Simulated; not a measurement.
ZnPt:

```
CELL_PARAMETERS angstrom
2.86400 0.00000 0.00000
0.00000 2.86400 0.00000
0.00000 0.00000 3.51000
ATOMIC_POSITIONS crystal
Pt 0.00000 0.00000 0.00000
Zn 0.50000 0.50000 0.50000
```

| Property | Result |
| --- | --- |
| Program | unnamed code |
| Task | single point |
| Functional | PBEsol |
| Potentials or basis | all-electron LAPW, scalar-relativistic |
| Cutoff | 277 eV (chosen from the basis error) |
| Basis error allowed | 0.001 eV/atom |
| k mesh | 9 × 9 × 8 |
| Occupations | fermi-dirac, width 0.05 eV |
| Spin | no spin polarisation |

On this cell: pressure -5.8 GPa; largest force under 0.003 eV/Å; band gap on the k mesh none (metal or under the smearing width).

The same run follows on a disturbed copy (atoms moved at random, drawn with an rms of 0.05 Å):

```
Pt Zn
1.0
     2.86400    0.00000    0.00000
     0.00000    2.86400    0.00000
     0.00000    0.00000    3.51000
Pt Zn
1 1
Direct
  0.98336 0.00750 0.99367
  0.48172 0.48618 0.49809
```

**Question.** What changes?

**Answer.** The energy (extrapolated to zero smearing) moves by +4.0 meV/atom; pressure -5.5 GPa; largest force 0.259 eV/Å; band gap on the k mesh none (metal or under the smearing width).

Forces in eV/Å, atoms in the order of the input:
```
Pt  -0.019 -0.237  0.101
Zn   0.019  0.237 -0.101
```

Stress tensor (GPa, compression positive):
```
-5.33  0.02 -0.01
 0.02 -5.47 -0.14
-0.01 -0.14 -5.83
```

Cost: of two timed runs behind this (PBEsol single point; inputs of 2 atoms), the shorter took 27 s of wall time and the longer 3.2 min, on one thread of AMD EPYC 7R43 (Zen 3). Launch command: `dft run input.yaml --threads 1 --pin off --max-ram 3072MiB --backend cpu --events-out ev --progress --plain --runs-dir out`. The hosts were shared, and the program was a development build.
